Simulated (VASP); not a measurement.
Runs of VASP 6.6.1 on CuTe. It takes space group Pmmn (No. 59, orthorhombic). Conventional cell: a = 3.100 Å, b = 4.020 Å, c = 6.860 Å, α = 90.00°, β = 90.00°, γ = 90.00°. Around Cu (site symmetry mm2) lie 4 Te at 2.54 to 2.73 Å and 4 Cu at 2.63 Å. Te (site symmetry mm2) is surrounded by 4 Cu at 2.54 to 2.73 Å. 

```csv
level,spin,U,fixed moment (μB),gap on the mesh (eV),pressure (GPa),moment (μB),largest force (eV/Å)
r2SCAN+U,"collinear, ferrimagnetic start",Cu d U = 7 eV,-,none,3.5,0.00,0.25
r2SCAN,"collinear, random start",-,-,none,(b),0.00,0.24
r2SCAN+U,"collinear, random start",Cu d U = 7 eV,-,none,3.5,0.00,0.25
r2SCAN+U,"collinear, antiferromagnetic start",Cu d U = 7 eV,-,none,3.5,0.00,0.25
r2SCAN,"collinear, zero start",-,-,none,4.0,0.00,0.24
r2SCAN,"collinear, ferromagnetic start",-,1,-,(a),1.00,0.28
r2SCAN+U,"collinear, ferromagnetic start",Cu d U = 7 eV,-,none,3.5,0.00,0.25
r2SCAN+U,"collinear, ferromagnetic start",Cu d U = 7 eV,1,-,4.8,1.00,0.25
```

Alike in all rows: task single point; potentials or basis VASP PAW PBE potentials, release 64 (Cu, Te); cell as given; k mesh 6 × 5 × 3; cutoff (eV) 520; smearing gaussian 0.05 eV.

Problem. Estimate the missing entries.

Solution. (a) 5.2; (b) 3.9.

Caveats: the PAW data sets were made with another functional, which shifts forces and pressure a little; the U is typed as a test and isn't derived for this compound (some runs); the total moment is fixed, so each spin has its own Fermi level (some runs).

A k mesh can miss the band edges, and the runs leave out spin-orbit coupling on Te.

A gap of «none» marks a metal or a gap under the smearing width.

Wall-clock times with 4 atoms in the input: r2SCAN+U single point (5 runs), 2.3 to 3 min each; r2SCAN single point (3 runs), 2.4 to 3.1 min each. They ran on one MPI rank of Intel Xeon 6975P-C (Granite Rapids). Launch command: `mpirun -np 1 vasp_std > vasp.out`. The times give a sense of scale, and aren't a controlled comparison. The hosts were shared with other jobs.
